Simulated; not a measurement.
Response of AgI to small distortions

```xyz
2
Lattice="0.0000 3.2365 3.2365 3.2365 0.0000 3.2365 3.2365 3.2365 0.0000" Properties=species:S:1:pos:R:3 pbc="T T T"
Ag    0.0000    0.0000    0.0000
I     4.8548    4.8548    4.8548
```

Atoms are numbered in the order listed.

The cell is COD entry 9008829, as deposited and not checked against the literature; nothing was relaxed. It differs from other determinations.

Spin–orbit coupling is left out, though it moves levels of the heavy atoms by tenths of an eV or more.

The calculation used DFT, PBE, all-electron LAPW, scalar-relativistic.

Numerical set-up: a Γ-centred 7×7×7 k mesh, Fermi–Dirac smearing of 0.03 eV, basis error target 1 meV/atom, no spin polarisation.

The unchanged cell is at 2.25 GPa, so energy changes include a term −P ΔV where the volume moves.

x, y and z are the Cartesian axes of the cell as listed; fractional coordinates follow a strain, and an engineering shear is twice the off-diagonal strain component.

Q: One change gave: energy change +26 meV/atom; stress change (xx, yy, zz, yz, xz, xy) 1.68, 1.68, 1.63, 0.00, 0.00, 0.00 GPa, compression positive; gap on the k mesh 1.34 → 1.33 eV. Which change was it?
A. atom 2 (I) moved by (0.0566, 0.0566, 0.0000) Å
B. x and y strained by -2 %, z held
C. z strained by -2 % at fixed volume

A: B. For z strained by -2 % at fixed volume: energy change under 1 meV/atom; stress change (xx, yy, zz, yz, xz, xy) -0.05, -0.05, 0.07, 0.00, 0.00, 0.00 GPa, compression positive; gap on the k mesh 1.34 → 1.31 eV. For atom 2 (I) moved by (0.0566, 0.0566, 0.0000) Å: energy change +4 meV/atom; stress change (xx, yy, zz, yz, xz, xy) 0.07, 0.07, 0.12, 0.65, 0.65, 0.11 GPa, compression positive; change of the force on I2 (-0.147, -0.147, -0.036) eV/Å; gap on the k mesh 1.34 → 1.31 eV.

Q: What force constant does this one finite step give for I2 along its displacement (all its periodic images move with it)?

A: k = −ΔF·u/|u|² = 2.60 eV/Å², so the force pulls the atom back.

Timing: 4 timed runs behind this (inputs of 2 atoms) took 18 to 43 s of wall time each, on one thread (processor not recorded). The program was a development build.
